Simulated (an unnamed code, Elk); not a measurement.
YN: how strain makes field gradients

```
CELL_PARAMETERS angstrom
0.00000 2.43850 2.43850
2.43850 0.00000 2.43850
2.43850 2.43850 0.00000
ATOMIC_POSITIONS crystal
Y 0.00000 0.00000 0.00000
N 0.50000 0.50000 0.50000
```

Atoms are numbered in the order listed.

The conventional cell has a = 4.877 Å, b = 4.877 Å, c = 4.877 Å, α = 90.00°, β = 90.00°, γ = 90.00°. Y (atom 1) is surrounded by 6 N at 2.44 Å. N (atom 2) has 6 Y at 2.44 Å as nearest neighbours.

The cell is COD entry 9008768, as deposited and not checked against the literature; nothing was relaxed.

Computed with DFT, PBE, all-electron APW+lo, Dirac cores, scalar-relativistic bands in Elk 11.2.3 with local patches.

The runs use a Γ-centred 10×10×10 k mesh, Fermi–Dirac smearing of 0.0272 eV, R·Kmax = 8 on the mean sphere radius, lmax = 10, no spin polarisation; the unnamed code's LAPW agrees with Elk's plain run of this crystal within 0.15 eV in the gap (where the two part, Elk's levels and gaps are left out).

The strain is applied along the Cartesian axes of the cell as listed (γ is the engineering shear, twice εxy = εyz = εzx). Fractional coordinates are held (clamped ions).

The columns are Cartesian components of the electric field gradient at the nuclei, in 10²¹ V/m².

Spin–orbit coupling is left out, which moves gradients at and beside heavy atoms by some per cent and at worst by a factor of two.

Only quantities that a quadratic follows smoothly over the whole series are listed; rougher ones are left out.

```
      γ  Vxy at Y1  Vxy at N2
-0.0300       0.78      -0.13
-0.0100       0.27      -0.05
 0.0000       0.00       0.00
 0.0200      -0.50       0.11
 0.0300      -0.75       0.17
```

(1) Fit the series and give the gradient–strain slopes.

(2) One run, at γ = -0.0200, is withheld. Predict its row.

Answers

(1) Least-squares fits y = p0 + p1 x + p2 x² to the rows give Vxy at Y1: p1 = -25.5, p2 = 10; Vxy at N2: p1 = 5.02, p2 = 23. The slopes p1 are in 10²¹ V/m² per unit strain, for clamped ions.

(2) The fits give 0.52, -0.09; the run gave 0.52, -0.09.

Wall time of the runs with 2 atoms in the input: unnamed code, 7.8 s. They ran on one thread of Intel Xeon Platinum 8375C (Ice Lake), where recorded. Some hosts were shared, and the unnamed code was a development build.
